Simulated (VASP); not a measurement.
Wanted: the native input for a VASP 6.6.1 run.

```
Task                   : single point
Functional             : r2SCAN
Potentials or basis    : VASP PAW PBE potentials, release 64 (S, Sn_d)
Cutoff                 : 520 eV
k mesh                 : 8 × 8 × 8
Occupations            : fermi-dirac, width 0.1 eV
Spin                   : no spin polarisation
Dipole correction      : no
Further INCAR settings : ALGO = Normal; EDIFF = 1e-06; NBANDS = 17
```

SnS:

```
S Sn
1.0
     0.00000    2.86145    2.86145
     2.86145    0.00000    2.86145
     2.86145    2.86145    0.00000
S Sn
1 1
Direct
  0.00000 0.00000 0.00000
  0.50000 0.50000 0.50000
```

Measurements of this composition are mostly on another form, of space group No. 62.

One way to write it, as run:

POSCAR

```
SnS
1.0
    0.0000000000      2.8614509200      2.8614509200
    2.8614509200      0.0000000000      2.8614509200
    2.8614509200      2.8614509200      0.0000000000
S Sn
1 1
Direct
    0.0000000000      0.0000000000      0.0000000000
    0.5000000000      0.5000000000      0.5000000000
```

INCAR.step1

```
SYSTEM = SnS
ALGO = Normal ; EDIFF = 1E-4
ENCUT = 520 ; GGA = PE
ISMEAR = -5 ; LASPH = .True.
LCHARG = .False. ; LREAL = .False.
LWAVE = .True. ; NBANDS = 17
NELM = 60 ; PREC = Accurate
SIGMA = 0.1
```

INCAR.step2

```
SYSTEM = SnS
ALGO = Normal ; EDIFF = 1E-6
ENCUT = 520 ; ISIF = 2
ISMEAR = -1 ; ISTART = 1
LASPH = .True. ; LCHARG = .False.
LMIXTAU = .True. ; LORBIT = 11
LREAL = .False. ; LWAVE = .False.
METAGGA = R2SCAN ; NBANDS = 17
NELM = 60 ; PREC = Accurate
SIGMA = 0.1
```

KPOINTS

```
k-points
0
Gamma
  8 8 8
  0 0 0
```

Potentials or basis: VASP PAW PBE potentials, release 64 (S, Sn_d).

Command:

```console
$ cat potpaw_PBE.64/S/POTCAR potpaw_PBE.64/Sn_d/POTCAR > POTCAR
$ cp INCAR.step1 INCAR
$ mpirun -np 1 vasp_std > vasp.out
$ cp INCAR.step2 INCAR
$ mpirun -np 1 vasp_std > vasp.out
```

It gave:

```yaml
Pressure: 2.8 GPa
Band_gap_on_the_k_mesh: 0.67 eV, indirect (least direct gap 0.75 eV)
Valence_electrons_inside_the_program's_atomic_spheres: S 3.69; Sn 12.07
```

Caveat: the PAW data sets were made with another functional, which shifts forces and pressure a little; spin-orbit coupling is left out, which moves the levels of the heavy elements.

Wall time 80 s on 1 thread of Intel(R) Xeon(R) Platinum 8488C (Sapphire Rapids) (shared host), peak memory 0.17 GiB.
